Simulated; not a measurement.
**How Ta4N5 stores the work of compression**

Level of theory: DFT r2SCAN, scalar-relativistic, plane waves, PAW. (500 eV cutoff, 10×10×10 k-mesh, Gaussian smearing of 0.10 eV, no spin polarisation)

Starting point, cell and atoms relaxed:

```
Ta N
1.0
    -3.43270    3.43270    2.13188
     3.43270   -3.43270    2.13188
     3.43270    3.43270   -2.13188
Ta N
4 5
Direct
  0.78294 0.60561 0.38854
  0.39439 0.78294 0.17733
  0.60561 0.21706 0.82267
  0.21706 0.39439 0.61146
  0.50000 0.50000 0.00000
  0.90830 0.30852 0.21682
  0.69148 0.90830 0.59978
  0.30852 0.09170 0.40022
  0.09170 0.69148 0.78318
```

Cell and atoms were relaxed at each target pressure within the start's symmetry (I4/m), at zero temperature; other phases can be more stable under pressure. H = E + PV with P the target; E is the free energy at the smearing used, whose derivative the pressure is, per atom and counted from zero pressure.

A cell with an odd number of electrons and no spin polarisation is a metal by construction and may be lower with spin. Spin–orbit coupling is left out, which can shift energies with elements as heavy as these.

```tsv
P (GPa)	V (Å³/atom)	E − E0 (meV)	H − H0 (meV)
0	11.165	0.0	0.0
1	11.130	0.1	69.6
4	11.025	1.7	277.0
12	10.771	14.3	821.0
25	10.413	55.3	1680.0
```

Thermodynamics gives dH/dP = V along a relaxed path. Integrate V over P by the trapezoid rule and compare with the computed enthalpies.

With 1 eV/Å³ = 160.22 GPa, each step adds the mean volume times ΔP / 160.22:
| P (GPa) | ∫V dP (meV) | H − H0 (meV) | difference (meV) |
| --- | --- | --- | --- |
| 1 | 69.6 | 69.6 | 0.0 |
| 4 | 277.0 | 277.0 | 0.0 |
| 12 | 821.2 | 821.0 | 0.2 |
| 25 | 1680.6 | 1680.0 | 0.6 |

V(P) curves upward, so the trapezoid rule runs high; integrating a smooth curve through the same points (P as a polynomial of degree 4 in ln V) puts that excess at about 0.2 meV at 25 GPa, against the 0.6 meV found.

At 25 GPa, how much of the enthalpy change is stored energy and how much is the PV term?

E rises by 55 meV/atom and PV is 25 × 10.413 / 160.22 = 1625 meV/atom, so PV makes 97 % of ΔH. So between rival structures at high pressure a small difference in volume can outweigh the difference in energy: 1 % of this volume is worth 16.2 meV/atom at this pressure.

What bulk modulus do the lowest pressures give?

From the pressures that the runs reached, -1.01 GPa (11.201 Å³) and 0.99 GPa (11.130 Å³), B = −ΔP/Δln V = 2.00 / 0.0063 = 316 GPa, a mean over that range.

Run times: 6 of the runs behind this (inputs of 9 atoms) took 1.9 to 8.6 min of wall time each (median 3.3 min), on 2 threads of Intel Xeon at 2.5 GHz (Skylake/Cascade Lake) or virtual AMD Turin (Zen 5). Among them: r2SCAN cell relaxation, 8.6 min. Launch command: `dft run input.yaml --threads 2 --pin off --max-ram 5120MiB --backend cpu --events-out ev --progress --plain --runs-dir out`. The hosts were shared, so the times are rough. The program was a development build.
